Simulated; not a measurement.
C2H5OH on a (001) slab of MoS2 (R3m (No. 160)), 3 planes, outer planes S (top) and S (bottom), 1 a cell of 34.4 Å², relaxed and still whole (its atoms last):

```xyz
21
Lattice="6.3059 0.0000 0.0000 -3.1529 5.4611 0.0000 0.0000 0.0000 24.4363" Properties=species:S:1:pos:R:3 pbc="T T T"
S     3.1529    1.8204    8.0000
S     1.5765    4.5509    8.0000
S     0.0000    1.8204    8.0000
S    -1.5765    4.5509    8.0000
Mo    1.5782    0.9086    9.5695
Mo    0.0000    3.6429    9.5680
Mo    4.7283    0.9089    9.5670
Mo    3.1531    3.6412    9.5682
S     3.1560    1.8216   11.1340
S     1.5765    4.5515   11.1385
S    -0.0016    1.8211   11.1316
S    -1.5767    4.5484   11.1373
C     2.0453    2.1651   14.6439
C     1.8578    0.6718   14.4259
O     0.4924    0.3041   14.1852
H     3.1016    2.4057   14.8314
H     1.4528    2.5166   15.4983
H     1.7371    2.7394   13.7562
H     2.4978    0.3243   13.5916
H     2.1594    0.1043   15.3174
H     0.1565    0.8903   13.4845
```

Computed with an electronic-structure code, DFT PBE+D3(BJ), scalar-relativistic, plane waves, PAW. Settings: cutoff 420 eV, Γ-centred mesh 3×3×1 on the computed 21-atom cell, Gaussian smearing of 0.05 eV; no spin polarisation. A dipole correction removes the field between periodic images along c.

It binds with 0.37 eV a molecule against the clean slab and the free molecule (no zero-point or thermal terms); its shortest contact is H–S 2.54 Å. Take first-order desorption with no barrier to adsorption, no reaction on the face and an assumed prefactor of 10^13 s⁻¹.

**Question.** How long does a molecule stay at 400 K?

**Answer.** τ = ν⁻¹·exp(E/k_BT) with k_BT = 0.0345 eV: E/k_BT = 10.7, so τ ≈ 5×10^-9 s. At about one hit a site a second (10⁻⁶ mbar) the coverage is near τ × 1 s⁻¹, so a layer needs roughly 2×10^2 mbar.

**Question.** Where does its peak lie in a desorption experiment heated at 5 K/s?

**Answer.** The peak obeys E/(k_B·T_p²) = (ν/β)·exp(−E/k_BT_p). Solving gives T_p ≈ 144 K (E/k_BT_p = 29.9). An error of 0.1 eV in E moves it by about 39 K, and larger molecules have larger prefactors, which lowers it.

**Question.** Is this physisorption or chemisorption?

**Answer.** The tightest contact, H–S 2.54 Å, is 1.86 times the sum of covalent radii, and deformation and lateral interaction add up to -0.05 eV; under 0.01 e cross the plane between them. This is physisorption.

Wall-clock times, where recorded: PBE+D3(BJ) single point (3 runs, 9 to 21 atoms), 3.2 to 17 s each on 4 threads; PBE+D3(BJ) cell relaxation (3 atoms), 31 s on one thread; PBE+D3(BJ) relaxation (5 runs, 9 to 21 atoms), 11 s to 8.5 min each on 4 threads. They ran on various AMD EPYC, Arm Neoverse and Intel Xeon processors. Launch command of the longest: `dft run input.yaml --threads 4 --pin off --max-ram 12288MiB --backend cpu --events-out ev --progress --plain --runs-dir out`. This isn't a like-for-like benchmark. The hosts were shared with other jobs. The program was a development build.
